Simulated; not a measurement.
This script for the Python package of the program (0.2.0) starts 4 runs on RbHS, space group P2_1/m. What input does the engine get in each?

Script `drho.py`:
```python
import dft as az
import numpy as np

vectors0 = np.array([
    [4.584613, 0.0, 0.0],
    [0.0, 5.14523, 0.0],
    [-1.386092, 0.0, 6.759198],
])
sites = [
    ("Rb", (0.23093, 0.25, 0.761583)),
    ("Rb", (0.76907, 0.75, 0.238417)),
    ("H", (0.521057, 0.25, 0.394465)),
    ("H", (0.478943, 0.75, 0.605535)),
    ("S", (0.265109, 0.25, 0.259888)),
    ("S", (0.734891, 0.75, 0.740112)),
]


def build(cell):
    crystal = az.Crystal(lattice=az.Lattice.of(cell))
    for symbol, position in sites:
        crystal = crystal.atom(symbol, position)
    return crystal


def main() -> None:
    def solve(crystal):
        return (
            crystal.calculation()
            .functional("pbesol")
            .occupations("fermi_dirac", width=0.1)
            .basis(460, grid_basis="typed")
            .kpoints(4, 4, 4)
            .density()
            .run(threads=1)
        )


    whole = solve(build(vectors0))
    difference = whole.density().channels[0].density_e_per_ang3.copy()
    binding = whole.report["free_energy_ev"]
    for element in ["Rb", "H", "S"]:
        part = az.Crystal(lattice=az.Lattice.of(vectors0))
        for symbol, position in sites:
            if symbol == element:
                part = part.atom(symbol, position)
        alone = solve(part)
        difference -= alone.density().channels[0].density_e_per_ang3
        binding -= alone.report["free_energy_ev"]
        print(f"{element} sublattice: {alone.report['n_electrons']:g} electrons, {alone.report['n_iterations']} iterations")

    voxel = abs(np.linalg.det(vectors0)) / difference.size
    print(f"energy of the crystal less its unpolarised sublattices: {binding / len(sites):.4f} eV/atom")
    print(f"net charge of the difference {difference.sum() * voxel:.5f} e, charge rearranged {0.5 * np.abs(difference).sum() * voxel:.3f} e")
    print(f"extremes {difference.min():.4f} and {difference.max():.4f} e/A^3")
    for (symbol, position) in sites:
        index = tuple(int(round(p * n)) % n for p, n in zip(position, difference.shape))
        print(f"  change of the pseudo-density at the grid point nearest {symbol}: {difference[index]:+.4f} e/A^3")
    profile = difference.mean(axis=(0, 1))
    print("planar mean along the third vector:", np.round(profile[:: max(len(profile) // 12, 1)], 4))


if __name__ == "__main__":
    main()
```

Run 1:
```yaml
crystal:
  lattice:
    - [4.584613, 0.0, 0.0]
    - [0.0, 5.14523, 0.0]
    - [-1.386092, 0.0, 6.759198]
  atoms:
    - { symbol: Rb, position: [0.23093, 0.25, 0.761583] }
    - { symbol: Rb, position: [0.76907, 0.75, 0.238417] }
    - { symbol: H, position: [0.521057, 0.25, 0.394465] }
    - { symbol: H, position: [0.478943, 0.75, 0.605535] }
    - { symbol: S, position: [0.265109, 0.25, 0.259888] }
    - { symbol: S, position: [0.734891, 0.75, 0.740112] }
basis:
  ecutwfc: 460.0
  fft_grid_basis: typed
kpoints:
  mp_grid:
    grid: [4, 4, 4]
hamiltonian:
  xc: pbesol
scf:
  occupations:
    method: fermi_dirac
    width: 0.1
output:
  write_density: true
```

Run 2, against run 1:
```diff
-    - { symbol: H, position: [0.521057, 0.25, 0.394465] }
-    - { symbol: H, position: [0.478943, 0.75, 0.605535] }
-    - { symbol: S, position: [0.265109, 0.25, 0.259888] }
-    - { symbol: S, position: [0.734891, 0.75, 0.740112] }
```

Run 3, against run 1:
```diff
-    - { symbol: Rb, position: [0.23093, 0.25, 0.761583] }
-    - { symbol: Rb, position: [0.76907, 0.75, 0.238417] }
-    - { symbol: S, position: [0.265109, 0.25, 0.259888] }
-    - { symbol: S, position: [0.734891, 0.75, 0.740112] }
```

Run 4, against run 1:
```diff
-    - { symbol: Rb, position: [0.23093, 0.25, 0.761583] }
-    - { symbol: Rb, position: [0.76907, 0.75, 0.238417] }
-    - { symbol: H, position: [0.521057, 0.25, 0.394465] }
-    - { symbol: H, position: [0.478943, 0.75, 0.605535] }
```

Running `python drho.py` prints:
```text
Rb sublattice: 18 electrons, 6 iterations
H sublattice: 2 electrons, 6 iterations
S sublattice: 12 electrons, 9 iterations
energy of the crystal less its unpolarised sublattices: -3.0217 eV/atom
net charge of the difference -0.00000 e, charge rearranged 1.183 e
extremes -0.1348 and 0.6274 e/A^3
  change of the pseudo-density at the grid point nearest Rb: -0.0200 e/A^3
  change of the pseudo-density at the grid point nearest Rb: -0.0200 e/A^3
  change of the pseudo-density at the grid point nearest H: +0.4858 e/A^3
  change of the pseudo-density at the grid point nearest H: +0.4858 e/A^3
  change of the pseudo-density at the grid point nearest S: -0.0736 e/A^3
  change of the pseudo-density at the grid point nearest S: -0.0736 e/A^3
planar mean along the third vector: [-0.0087 -0.0048  0.0038  0.0049  0.0086  0.0031 -0.015  -0.0094  0.0104
  0.0054  0.0054 -0.0003 -0.0077]
```

Caveats:
- The fields are valence quantities on the plane-wave grid; their values near the nuclei depend on the potentials.
- The structure comes from a database of computed cells and needn't be a stable or known phase.
- Charge moved counts every rearrangement, bonding and polarisation too, and is no transfer between atoms; the bare sublattices are artificial references. Values near the nuclei depend on the potentials.
- Hardware and time: 19 s on 1 thread of Arm Neoverse N1, with other jobs on the host, peak memory 0.46 GiB.
